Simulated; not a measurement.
# Te2W (001): surface energy and levels

The task, for Te2W: compute energy, relaxation and work function or band edges of the (001) face.

Method: DFT PBE+D3(BJ), scalar-relativistic, plane waves, PAW.

2 further runs of the same task are left out: 2 set aside as unsound or not needed.

## Step 1: The structure to begin with

The structure is hexagonal, space group P6_3/mmc (No. 194). The conventional cell has a = 3.500 Å, b = 3.500 Å, c = 13.743 Å, α = 90.00°, β = 90.00°, γ = 120.00°. Te (site symmetry 3m) has 3 W at 2.72 Å as nearest neighbours. W (site symmetry -6m2) has 6 Te at 2.72 Å as nearest neighbours.

As a file:

```
CELL_PARAMETERS angstrom
3.49988 0.00000 0.00000
-1.74994 3.03098 0.00000
0.00000 0.00000 13.74321
ATOMIC_POSITIONS crystal
Te 0.33333 0.66667 0.88283
Te 0.66667 0.33333 0.11717
Te 0.66667 0.33333 0.38283
Te 0.33333 0.66667 0.61717
W 0.33333 0.66667 0.25000
W 0.66667 0.33333 0.75000
```

It goes back to an entry of the Materials Project, which need not be the stable form.

It is the result of an earlier relaxation at this level (volume 24.30 Å³/atom; gap on the mesh: 0.80 eV).

## Step 2: Band edges and mean potential of the bulk

input.yaml

```yaml
crystal:
  lattice:
    - [3.4998763917, 0.0, 0.0]
    - [-1.7499381959, 3.0309818653, 0.0]
    - [0.0, 0.0, 13.7432105579]
  atoms:
    - { symbol: Te, position: [0.3333333333, 0.6666666667, 0.8828349754] }
    - { symbol: Te, position: [0.6666666667, 0.3333333333, 0.1171650246] }
    - { symbol: Te, position: [0.6666666667, 0.3333333333, 0.3828349754] }
    - { symbol: Te, position: [0.3333333333, 0.6666666667, 0.6171650246] }
    - { symbol: W, position: [0.3333333333, 0.6666666667, 0.25] }
    - { symbol: W, position: [0.6666666667, 0.3333333333, 0.75] }
basis:
  ecutwfc: 420
kpoints:
  mp_grid: { grid: [9, 9, 2] }
  band_path: { path: [VBM, CBM], npoints: 2 }
hamiltonian:
  xc: pbe
  dispersion: d3bj
scf:
  occupations: { method: gaussian, width: 0.02 }
output:
  forces: true
  stress: true
  eigenvalues: true
```

The run is started by

```console
$ dft run input.yaml --threads 1 --pin off --max-ram 2560MiB --backend cpu --events-out ev --progress --plain --runs-dir out
```

What it wrote (excerpt; [...] marks lines left out):

```text
[...]
SCF converged after 7 iterations
Free energy (F): -48693.007880 eV
[...]
E sigma→0 (E₀):  -48693.007880 eV
Fermi energy:    13.895841 eV
[...]
--- Forces (eV/Å), atoms counted from 1 ---
  atom   1  Te     0.00000000    -0.00000000     0.00070772
  atom   2  Te    -0.00000000     0.00000000    -0.00070772
  atom   3  Te    -0.00000000     0.00000000     0.00070772
  atom   4  Te     0.00000000    -0.00000000    -0.00070772
  atom   5  W      0.00000000    -0.00000000     0.00000000
  atom   6  W     -0.00000000     0.00000000    -0.00000000
[...]
--- Stress (GPa, compression-positive) ---
       -0.001420       0.000000      -0.000000
       -0.000000      -0.001420      -0.000000
       -0.000000      -0.000000      -0.010795
  P = ⅓ Tr σ = -0.0045 GPa (-0.045 kbar)
--- Band table (eV; the first three rows and the last of 24) ---
[...]
```

It took 46 s on 1 thread of Arm Neoverse V1, shared host; peak memory 0.46 GiB.

It gives the reference energy and the valence top over the mean potential, needed to line up the bands later. Its energy with the smearing taken to zero: -8115.5013 eV/atom.

## Step 3: The (001) slab

Planes are indexed in the bulk's conventional cell (P6_3/mmc (No. 194)), a = 3.500 Å, b = 3.500 Å, c = 13.743 Å, α = 90.00°, β = 90.00°, γ = 120.00°.

Cut from the relaxed bulk: a (001) slab, 17.4 Å thick as cut, with 15 Å of vacuum; its outer planes are Te (top) and Te (bottom).

The slab as cut. Layers, bottom to top:

| plane | atoms per cell | height over the lowest (Å) |
| --- | --- | --- |
| 1 | Te | 0.00 |
| 2 | W | 1.83 |
| 3 | Te | 3.65 |
| 4 | Te | 6.87 |
| 5 | W | 8.70 |
| 6 | Te | 10.52 |
| 7 | Te | 13.74 |
| 8 | W | 15.57 |
| 9 | Te | 17.39 |

## Step 4: The slab as cut, atoms at the bulk's places

A dipole layer in the vacuum cancels the field that periodic copies would set up if the slab's two faces differ.

input.yaml

```yaml
crystal:
  lattice:
    - [3.4998763917, 0.0, 0.0]
    - [-1.7499381958, 3.0309818653, 0.0]
    - [0.0, 0.0, 32.3943686307]
  atoms:
    - { symbol: Te, position: [0.6666666667, 0.3333333333, 0.2315217217] }
    - { symbol: W, position: [0.3333333333, 0.6666666667, 0.2878765486] }
    - { symbol: Te, position: [0.6666666667, 0.3333333333, 0.3442313755] }
    - { symbol: Te, position: [0.3333333333, 0.6666666667, 0.4436451731] }
    - { symbol: W, position: [0.6666666667, 0.3333333333, 0.5] }
    - { symbol: Te, position: [0.3333333333, 0.6666666667, 0.5563548269] }
    - { symbol: Te, position: [0.6666666667, 0.3333333333, 0.6557686245] }
    - { symbol: W, position: [0.3333333333, 0.6666666667, 0.7121234514] }
    - { symbol: Te, position: [0.6666666667, 0.3333333333, 0.7684782783] }
basis:
  ecutwfc: 420
kpoints:
  mp_grid: { grid: [9, 9, 1] }
hamiltonian:
  xc: pbe
  dispersion: d3bj
scf:
  occupations: { method: gaussian, width: 0.05 }
output:
  forces: true
  stress: true
  eigenvalues: true
  write_density: true
  write_potential: true
  elf: true
  volumetric_format: npy
efield:
  axis: 3
  dipole_correction: true
```

The run is started by

```console
$ dft run input.yaml --threads 1 --pin off --max-ram 2560MiB --backend cpu --events-out ev --progress --plain --runs-dir out
```

What it wrote:

```text
Warning: RAYON_NUM_THREADS=1 ignored (pool sized by the plan → 1); use --threads N
Engine: dft, aarch64-unknown-linux-gnu
Pseudopotentials: kind: paw
Pseudopotential: Te, paw, valence charge 16, recommended cutoff 420 eV (normal), Te.paw
Pseudopotential: W, paw, valence charge 14, recommended cutoff 420 eV (normal), W.paw
Functional definition: PBE
  parameter kappa = 0.804
  parameter beta = 0.06672455060314922
  exchange = pbe_x(kappa = kappa, mu = beta*pi^2/3)
  correlation = pbe_c(beta = beta)
Crystal: 9 atoms, lattice volume = 343.641 Å³
Basis set: ecut = 420 eV, 6715 PW (Γ), exchange–correlation on 48×48×450 points (8 copies of the dense FFT grid, shifted against one another)
Bands: 83, of which v1, the nominal top of the filled ones, is band 69 counted from 1 (68 counted from 0)
Symmetry: 6 space group operations
k-points: 12 of 81 (time reversal used)
Non-local potential: Te, projectors of the file, l = 0: 2, l = 1: 2, l = 2: 2, l = 3: 2
Non-local potential: W, projectors of the file, l = 0: 3, l = 1: 2, l = 2: 2, l = 3: 1
PAW form: soft (Blöchl's): semilocal exchange-correlation on the pseudo side does not see the compensation charge
PAW one-centre angular grid: Te, 590 points (default); XC on 64 Gauss nodes
PAW one-centre angular grid: W, 590 points (default); XC on 64 Gauss nodes
Initial density: superposition of atomic densities (neutral atoms: chi_scale 0, normalization atom), corrected by the library's trained network
Initial wavefunctions: pseudopotential atomic-orbital guess
Functional: x = pbe(κ = 0.804, μ = 0.2195149727645171), c = pbe(β = 0.06672455060314922)
SCF iter   1: F=—  HF=-73039.069135 eV  |F-HF|=—  |Δ(HF+E_count)|=         —  Δρ=3.43e-3  dr2=5.94e-2  ethr=1.77e-3  p=-0.000 e·Å  D=-5.58e-14 V/Å  ΔV_dip=0.00 eV  dr2_dipole=1.27e-7  V_vac-E_F(+/−)=4.09/4.09 eV  ⟨swp⟩=8.8  Hψ=4209  notcnv=0  defer=2
efield: sawtooth ramp at fractional position 0.9500 (placed from the atoms, in the widest stretch of the axis that holds none; the zero of the levels goes with the place), width 0.1000; the density the first Hamiltonian is built on has a dipole p = -0.000 e·Å; the dipole correction subtracts the counter field D = -5.58e-14 V/Å, which shifts the + side's vacuum level by +0.00 eV against the − side's; the planar-averaged density in the ramp window peaks in size at 7.5e-5 e/Å³
preconditioner: auto → Resta (q_TF=auto, 2.343 Å⁻¹)  ε∞=4.8  [insulator: Δε(μ)=0.959 eV  Ē_g=7.545 eV  σ=0.050 eV  W_gap=1.00  n_scr=90 (ndim 8)  ℏωp=14.7 eV  f_vac=0.360  D(μ)=0.00/eV (n_scr^D=0)  ε∞_Penn≈4.8  vacuum switching on, ρ_ref=4.1e-3 e/Å³]
SCF iter   2: F=—  HF=-73039.077043 eV  |F-HF|=—  |Δ(HF+E_count)|=   7.91e-3  Δρ=1.96e-3  dr2=2.28e-2  ethr=4.30e-5  p=0.000 e·Å  D=3.72e-5 V/Å  ΔV_dip=-0.00 eV  dr2_dipole=2.99e-7  V_vac-E_F(+/−)=4.22/4.22 eV  ⟨swp⟩=2.0  Hψ=1562  notcnv=0  defer=58
SCF iter   3: F=—  HF=-73039.079618 eV  |F-HF|=—  |Δ(HF+E_count)|=   2.58e-3  Δρ=1.27e-3  dr2=3.96e-3  ethr=1.65e-5  p=-0.000 e·Å  D=-1.01e-5 V/Å  ΔV_dip=0.00 eV  dr2_dipole=3.52e-8  V_vac-E_F(+/−)=4.12/4.12 eV  ⟨swp⟩=2.0  Hψ=1149  notcnv=0  defer=58
SCF iter   4: F=—  HF=-73039.082253 eV  |F-HF|=—  |Δ(HF+E_count)|=   2.64e-3  Δρ=4.95e-4  dr2=1.19e-3  ethr=2.87e-6  p=0.000 e·Å  D=2.23e-5 V/Å  ΔV_dip=-0.00 eV  dr2_dipole=1.69e-7  V_vac-E_F(+/−)=4.09/4.09 eV  ⟨swp⟩=2.0  Hψ=1188  notcnv=0  defer=58
SCF iter   5: F=—  HF=-73039.082563 eV  |F-HF|=—  |Δ(HF+E_count)|=   3.10e-4  Δρ=9.93e-5  dr2=6.79e-5  ethr=8.62e-7  p=-0.000 e·Å  D=-8.46e-6 V/Å  ΔV_dip=0.00 eV  dr2_dipole=1.62e-8  V_vac-E_F(+/−)=4.08/4.08 eV  ⟨swp⟩=2.0  Hψ=1188  notcnv=0  defer=58
SCF iter   6: F=—  HF=-73039.082594 eV  |F-HF|=—  |Δ(HF+E_count)|=   3.07e-5  Δρ=4.31e-5  dr2=1.72e-5  ethr=4.92e-8  p=0.000 e·Å  D=1.48e-5 V/Å  ΔV_dip=-0.00 eV  dr2_dipole=5.87e-8  V_vac-E_F(+/−)=4.07/4.07 eV  ⟨swp⟩=2.0  Hψ=1300  notcnv=0  defer=64
SCF iter   7: F=—  HF=-73039.082598 eV  |F-HF|=—  |Δ(HF+E_count)|=   3.66e-6  Δρ=1.34e-5  dr2=1.60e-6  ethr=1.25e-8  p=-0.000 e·Å  D=-3.06e-5 V/Å  ΔV_dip=0.00 eV  dr2_dipole=2.61e-7  V_vac-E_F(+/−)=4.07/4.06 eV  ⟨swp⟩=2.0  Hψ=1212  notcnv=0  defer=64
SCF iter   8: F=—  HF=-73039.082598 eV  |F-HF|=—  |Δ(HF+E_count)|=   3.08e-7  Δρ=8.79e-6  dr2=1.79e-6  ethr=1.16e-9  p=0.000 e·Å  D=6.17e-5 V/Å  ΔV_dip=-0.00 eV  dr2_dipole=1.03e-6  V_vac-E_F(+/−)=4.06/4.06 eV  ⟨swp⟩=2.2  Hψ=1244  notcnv=0  defer=64
SCF iter   9: F=-73039.082598 eV  HF=-73039.082598 eV  |F-HF|=3.36e-8  |Δ(HF+E_count)|=   1.26e-7  Δρ=3.13e-6  dr2=9.09e-8  ethr=7.25e-11  p=-0.000 e·Å  D=-9.84e-6 V/Å  ΔV_dip=0.00 eV  dr2_dipole=2.58e-8  V_vac-E_F(+/−)=4.06/4.06 eV  ⟨swp⟩=18.6  Hψ=8575  notcnv=0
SCF 1 converged in 9 iterations: F = -73039.082598 eV  dr2 = 9.09e-8
WARN: The output density's exchange-correlation potential varies sharply where the density is thin. Do not read a vacuum level from v_tot or v_xc, or from such a field of the output density. On a cell that repeats whose density bears no net charge and no dipole along the vacuum's axis use v_es (v_loc + v_h of the components); under efield.dipole_correction with no amplitude use v_es + v_field, which holds any external_charges[].barrier, or the levels of the report's work_function block, which leave it out; under a non-zero efield.amplitude the vacuum is tilted and has no level; on a cell that repeats and bears such a dipole with no correction it is tilted too, and efield.dipole_correction with no amplitude gives each side of its ramp a level where efield: is served; in a cell that repeats whose density bears a net charge (total_charge, or a fill off its count) it is curved and has none; of a slab under crystal.periodic whose density bears no net charge use v_es, which has a level on each side, short of where the two are joined; of another it falls or rises all the way out and has none; of a slab beside external_charges read slab_vacuum_level instead, which it has where they leave it neutral. The grid or the basis barely resolves most such structure, and the values can differ between equally converged runs; as a rule a tighter scf.convergence.dr2_threshold does not remove it. Where the density itself ripples (under the LDA too) a higher basis.ecutwfc lessens it. The files hold the spikes' plane waves up to the density's cutoff. Files: v_tot_of_output_density and the like, and their columns of v_z.tsv (output.write_potential); v_xc_of_output_density and the like, and their columns of v_comp_z.tsv (output.write_potential_components). Measured: with its Gaussian average of σ = 0.25 Å subtracted twice, the exchange-correlation potential is over 0.1 eV at 29 of the grid points where the equally averaged density (valence and model cores) is under 1e-3 e/Å³, and 0.222 eV at the most among them, at an averaged density of 1.5e-8 e/Å³. The input density's (outcome.potential() and, of a run that writes arrays, v_tot and v_xc) is over 0.1 eV, so measured, at 5 points of its own thin density, 0.133 eV at the most. See output.write_potential in the manual, Limitations
SCF converged after 9 iterations
Free energy (F): -73039.082598 eV
Harris-Foulkes:  -73039.082598 eV  (|F-HF|=3.36e-8)
Internal energy: -73039.082598 eV  (E = F + TS)
E sigma→0 (E₀):  -73039.082598 eV
Fermi energy:    7.387414 eV
Dipole field:    D = 0.000155 V/Å  (p = 0.000294 e·Å, saw-weighted, corrected)
Work function:   Φ+ = 4.0590 eV   Φ− = 4.0640 eV
Levels:          The Fermi level and band energies are counted from a zero that moves with the ramp; work functions are not
--- Per-component energies (eV) ---
  E_band       = -2637.974040
  E_kinetic    = 2442.221659
  E_local      = -134145.275932  (includes V_loc(G=0)·N_el)
  E_nonlocal   = -1854.826890
  E_hartree    = 67462.736979
  E_xc         = -1548.980031
  E_vxc        = -1344.889989  (∫ρ·V_xc dr)
  E_paw        = -53665.477395  (= ΣΔE_a)
  E_vpaw       = -2660.631234  (= ΣTr[D̂ρ^β])
  E_aug_tail   = -0.001191  (compensation charges beyond the density's cutoff)
  E_efield     = 0.000000  (sawtooth field / dipole correction)
  E_vefield    = 0.000000  (∫n·V_field dr)
  E_ewald      = 48274.968365
  E_disp       = -4.448163  (pairwise vdW)
  E_smearing   = -0.000000  (= −TS)
  E_closure    = -0.000000  (closes the sum)
  Σ components = -73039.082598   (vs F -73039.082598, Δ=0.00e0)
--- Forces (eV/Å), atoms counted from 1 ---
  atom   1  Te     0.00000000     0.00000000    -0.01210535
  atom   2  W     -0.00000000     0.00000000    -0.01755934
  atom   3  Te     0.00000000    -0.00000000     0.02990950
  atom   4  Te    -0.00000000     0.00000000    -0.00275735
  atom   5  W      0.00000000     0.00000000    -0.00007320
  atom   6  Te    -0.00000000     0.00000000     0.00280075
  atom   7  Te    -0.00000000     0.00000000    -0.02991116
  atom   8  W     -0.00000000    -0.00000000     0.01749292
  atom   9  Te     0.00000000     0.00000000     0.01214756
  max |Σ_I F_I| component: 5.57e-5 eV/Å
--- Stress (GPa, compression-positive) ---
        0.121172       0.000000      -0.000000
        0.000000       0.121172      -0.000000
       -0.000000      -0.000000       0.055397
  P = ⅓ Tr σ = 0.0992 GPa (0.992 kbar)
--- Band table (eV; the first three rows and the last of 12) ---
  k-point 0: bands = ["-67.0204", "-67.0190", "-67.0186", "-31.3011", "-31.3009", "-31.3008", "-31.2550", "-31.2550", "-31.2513", "-31.2513", "-31.2510", "-31.2510", "-29.8643", "-29.8643", "-29.8524", "-29.8524", "-29.8507", "-29.8507", "-29.8506", "-29.8506", "-29.8309", "-29.8309", "-29.8306", "-29.8306", "-29.8085", "-29.8085", "-29.8022", "-29.7949", "-29.7949", "-29.7941", "-29.7936", "-29.7936", "-29.7928", "-29.7928", "-29.7895", "-29.7892", "-29.7653", "-29.7653", "-29.7650", "-29.7650", "-29.7596", "-29.7593", "-6.5598", "-6.4208", "-6.2805", "-5.4809", "-5.2302", "-5.0327", "0.4448", "0.9521", "1.5289", "3.7629", "4.6276", "5.0369", "5.0369", "5.0527", "5.0527", "5.0572", "5.0572", "5.5691", "5.9413", "5.9512", "5.9512", "5.9780", "5.9780", "5.9937", "5.9937", "6.7504", "6.8917", "9.9034", "9.9034", "9.9533", "9.9533", "10.0369", "10.0369", "10.1589", "10.1589", "10.2853", "10.2853", "10.3743", "10.3743", "10.8000", "10.9155"]
  k-point 1: bands = ["-67.0200", "-67.0185", "-67.0182", "-31.3035", "-31.3034", "-31.3032", "-31.2669", "-31.2632", "-31.2628", "-31.2587", "-31.2549", "-31.2546", "-29.8618", "-29.8617", "-29.8537", "-29.8507", "-29.8493", "-29.8491", "-29.8483", "-29.8481", "-29.8311", "-29.8308", "-29.8291", "-29.8288", "-29.8088", "-29.8063", "-29.8020", "-29.7950", "-29.7943", "-29.7934", "-29.7934", "-29.7929", "-29.7925", "-29.7921", "-29.7873", "-29.7871", "-29.7663", "-29.7660", "-29.7645", "-29.7642", "-29.7576", "-29.7573", "-6.3730", "-6.2348", "-6.0939", "-5.3481", "-5.1049", "-4.9153", "0.6585", "1.1577", "1.7359", "3.6846", "4.4536", "4.5563", "4.5785", "4.5951", "5.1037", "5.1839", "5.2055", "5.2158", "5.6861", "5.7199", "5.7410", "5.8039", "5.8230", "5.9959", "6.0274", "6.7037", "6.7049", "9.3765", "9.4067", "9.4555", "9.4717", "9.5194", "9.5206", "9.7128", "9.8390", "10.0206", "10.1187", "10.2405", "10.2974", "11.0718", "11.1928"]
  k-point 2: bands = ["-67.0188", "-67.0173", "-67.0170", "-31.3095", "-31.3095", "-31.3092", "-31.2970", "-31.2932", "-31.2929", "-31.2679", "-31.2642", "-31.2639", "-29.8573", "-29.8568", "-29.8551", "-29.8478", "-29.8476", "-29.8464", "-29.8422", "-29.8420", "-29.8312", "-29.8309", "-29.8242", "-29.8239", "-29.8094", "-29.8051", "-29.7997", "-29.7937", "-29.7932", "-29.7928", "-29.7926", "-29.7916", "-29.7896", "-29.7887", "-29.7821", "-29.7819", "-29.7663", "-29.7660", "-29.7624", "-29.7621", "-29.7530", "-29.7527", "-5.8400", "-5.7064", "-5.5660", "-4.9707", "-4.7516", "-4.5868", "1.2375", "1.6967", "2.2622", "3.3603", "3.3662", "3.4732", "3.4995", "3.9056", "4.1201", "5.1287", "5.1738", "5.2089", "5.2382", "5.4053", "5.5690", "5.6121", "5.6370", "5.7523", "5.8734", "6.0624", "6.0878", "8.3717", "8.5545", "8.7864", "9.0714", "9.1342", "9.2264", "9.3402", "9.3815", "9.6420", "10.3238", "10.5391", "10.7033", "11.6235", "11.7268"]
  k-point 11: bands = ["-67.0161", "-67.0146", "-67.0143", "-31.3366", "-31.3327", "-31.3324", "-31.3239", "-31.3234", "-31.3231", "-31.3227", "-31.3191", "-31.3187", "-29.8524", "-29.8510", "-29.8487", "-29.8405", "-29.8403", "-29.8379", "-29.8378", "-29.8376", "-29.8240", "-29.8237", "-29.8182", "-29.8179", "-29.8150", "-29.8149", "-29.7974", "-29.7970", "-29.7955", "-29.7952", "-29.7825", "-29.7817", "-29.7803", "-29.7749", "-29.7721", "-29.7711", "-29.7569", "-29.7566", "-29.7496", "-29.7493", "-29.7434", "-29.7431", "-3.7884", "-3.7620", "-3.7617", "-3.5992", "-3.5650", "-3.5647", "1.6115", "1.6527", "1.6681", "1.7928", "1.9051", "2.0235", "2.4725", "2.6323", "2.7456", "3.0278", "3.1110", "3.3424", "3.5677", "3.8342", "3.8760", "4.7690", "4.8379", "4.9024", "6.6323", "6.7650", "6.9050", "8.0279", "8.0335", "8.0338", "8.2785", "8.7452", "9.2236", "9.5377", "9.5696", "9.7140", "10.6715", "10.8655", "11.2518", "11.3218", "11.3564"]
```

Wall time 56 s (1 thread of Arm Neoverse V1, shared host); peak memory 0.63 GiB.

This gives gap on the mesh 0.97 eV; ionisation potential 4.54 eV; electron affinity 3.57 eV.

Plane-averaged electrostatic potential energy of an electron across the slab, counted from the valence-band top:

(z (Å), V (eV)): (1.73, 4.55), (2.30, 4.55), (2.88, 4.55), (3.46, 4.55), (4.03, 4.54), (4.61, 4.53), (5.18, 4.44), (5.76, 4.03), (6.33, 1.96), (7.20, -1.89), (7.77, -1.88), (8.35, -5.15), (8.93, -10.82), (9.50, -13.30), (10.08, -5.92), (10.65, -4.33), (11.23, -0.10), (11.81, -3.51), (12.38, 2.22), (12.96, 2.92), (13.53, -1.91), (14.11, -1.52), (14.69, -2.37), (15.26, -5.16), (15.84, -11.37), (16.70, -9.29), (17.28, -5.27), (17.85, -0.80), (18.43, -2.89), (19.00, -0.02), (19.58, 3.14), (20.16, 1.17), (20.73, -3.52), (21.31, -0.09), (21.88, -5.15), (22.46, -7.70), (23.04, -13.95), (23.61, -8.67), (24.19, -5.24), (24.76, -0.46), (25.34, -3.15), (26.20, 2.81), (26.78, 4.19), (27.36, 4.47), (27.93, 4.53), (28.51, 4.54), (29.08, 4.54), (29.66, 4.54), (30.23, 4.54), (30.81, 4.54)

Density in a lattice plane of the grid's cell (edges 3.50 and 32.39 Å, at 0.333 of the third edge), which holds Te and W.

Values in e/Å³, 12 rows by 6 columns:
```
 0.00  0.00  0.00  0.00  0.00  0.00
 0.01  0.00  0.01  0.02  0.02  0.02
 0.35  0.19  0.35  1.11  4.31  1.10
 0.37  0.18  0.38  2.42 10.90  2.41
 0.16  0.22  0.16  0.07  0.05  0.07
 0.34  0.18  0.34  3.98  3.56  3.97
 0.16  0.22  0.16  0.07  0.05  0.07
 0.37  0.18  0.38  2.42 10.90  2.41
 0.35  0.19  0.35  1.11  4.31  1.10
 0.01  0.00  0.01  0.02  0.02  0.02
 0.00  0.00  0.00  0.00  0.00  0.00
 0.00  0.00  0.00  0.00  0.00  0.00
```
Columns run along the first of these edges and rows up along the second, over one cell in 6 and 12 even steps from the bottom left corner. Atoms in the plane (fractional): Te at (0.67, 0.23), Te at (0.67, 0.34), W at (0.67, 0.50), Te at (0.67, 0.66), Te at (0.67, 0.77).

ELF in the same plane.

Ten even steps from '0' (0.00) to '9' (0.74):
```
000000
000000
000242
708999
737525
223545
727303
131121
767535
252909
767535
131121
727303
223545
737525
708999
000242
000000
000000
000000
```
Columns run along the first of these edges and rows up along the second, over one cell in 6 and 20 even steps from the bottom left corner. Atoms in the plane (fractional): Te at (0.67, 0.23), Te at (0.67, 0.34), W at (0.67, 0.50), Te at (0.67, 0.66), Te at (0.67, 0.77).

Both are smooth fields of the valence electrons: close to the nuclei they are not physical.

The highest ELF values outside the cores: 0.87 beside Te, off the lines to its neighbours, 1.5 Å from Te; 0.67 on the Te–W line, 1.2 Å from Te.

[end of part 1 of 2]
